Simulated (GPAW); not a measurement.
Runs of GPAW 26.7.0 on WC (Qusongite). The structure is hexagonal, space group P-6m2 (No. 187). Conventional cell: a = 2.907 Å, b = 2.907 Å, c = 2.837 Å, α = 90.00°, β = 90.00°, γ = 120.00°. Around W (site symmetry -6m2) lie 6 C at 2.20 Å. Around C (site symmetry -6m2) lie 6 W at 2.20 Å. 

| level | gap on the mesh (eV) | pressure (GPa) | relaxed volume (Å³/atom) |
| --- | --- | --- | --- |
| PBEsol+D3(BJ)+ATM | none | 0.0 | 10.14 |
| PBEsol+D3(BJ) | none | 0.0 | (a) |
| PBEsol | none | 0.0 | 10.28 |
| PBEsol+D3 | none | 0.0 | 10.18 |
| PBEsol+D4 | none | 0.1 | (b) |

Alike in all rows: task relaxation of cell and atoms; potentials or basis PAW data sets generated in the run's folder for this functional, pw; no spin polarisation; cell relaxed; k mesh 9 × 9 × 8; cutoff (eV) 800; smearing fermi-dirac 0.05 eV.

Problem. Fill in the values left out.

Solution. (a) 10.10; (b) 10.17.

Caveats: the real-space grid changes only in steps as the cell moves; pairwise dispersion overbinds metals, which lowers pressure and volume (some runs).

A k mesh can miss the band edges, and the runs leave out spin-orbit coupling on W.

A gap of «none» marks a metal or a gap under the smearing width.

Time and hardware: 5 timed runs behind this (inputs of 2 atoms) needed 44 to 83 s of wall time each (median 56 s), on one thread of Arm Neoverse V2. For example: PBEsol cell relaxation, 44 s; PBEsol+D3(BJ) cell relaxation, 54 s; PBEsol+D3 cell relaxation, 63 s; PBEsol+D4 cell relaxation, 83 s. This isn't a like-for-like benchmark. The hosts were shared with other jobs, which can slow a run.
